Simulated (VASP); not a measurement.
# BaLiF3 under changes of volume

One of the cells (12.691 Å³/atom); the others are scaled copies at fixed shape and fractional positions:

```xyz
5
Lattice="3.9886 0.0000 0.0000 0.0000 3.9886 0.0000 0.0000 0.0000 3.9886" Properties=species:S:1:pos:R:3 pbc="T T T"
Ba    0.0000    0.0000    0.0000
F     1.9943    0.0000    1.9943
F     1.9943    1.9943    0.0000
F     0.0000    1.9943    1.9943
Li    1.9943    1.9943    1.9943
```

The cell comes from a database or a generator and needn't be the stable form of this composition.

* Program: VASP 6.6.1
* Functional: r2SCAN
* Potentials or basis: VASP PAW PBE potentials, release 64 (Ba_sv, F, Li_sv)
* Cutoff: 520 eV
* k mesh: 6 × 6 × 6
* Occupations: gaussian, width 0.02 eV
* Spin: no spin polarisation

| volume (Å³/atom) | energy over the lowest point (meV/atom) | gap on the mesh (eV) |
| --- | --- | --- |
| 12.183 | 7.67 | 7.39 |
| 12.437 | 2.38 | 7.36 |
| 12.691 | 0.00 | 7.32 |
| 12.945 | ? | ? |
| 13.198 | 2.94 | 7.26 |

Q: What does the run at 12.945 Å³/atom give?

A: Energy over the lowest point 0.22 meV/atom; gap on the mesh 7.29 eV.

Worked out: A Birch-Murnaghan fit of order 2 (a polynomial in V^(-2/3)) to the other rows has its minimum at 12.79 Å³/atom with B0 = V·E''(V) = 81 GPa. It gives 0.28 meV/atom at 12.945 Å³/atom, against the run's 0.22. A straight line through the other rows of the gap, of slope -1.65 eV per unit of ln V (its deformation potential), gives 7.29 eV, against the run's 7.29.

Energies are extrapolated to zero smearing.

Caveats: the cutoff is under 1.25 times the usual one of these potentials, so pressure, stress and relaxed cells hold a basis-set (Pulay) error; the PAW data sets were made with another functional, which shifts forces and pressure a little; spin-orbit coupling is left out, which moves the levels of the heavy elements.

A mesh can miss the band edges.

Time and hardware: 5 timed runs behind this (r2SCAN equation of state; inputs of 5 atoms) took 92 s to 2.1 min of wall time each (median 1.9 min), on 2 MPI ranks of Intel Xeon Platinum 8375C (Ice Lake). Launch command: `mpirun -np 2 vasp_std > vasp.out`. The hosts were shared with other jobs.
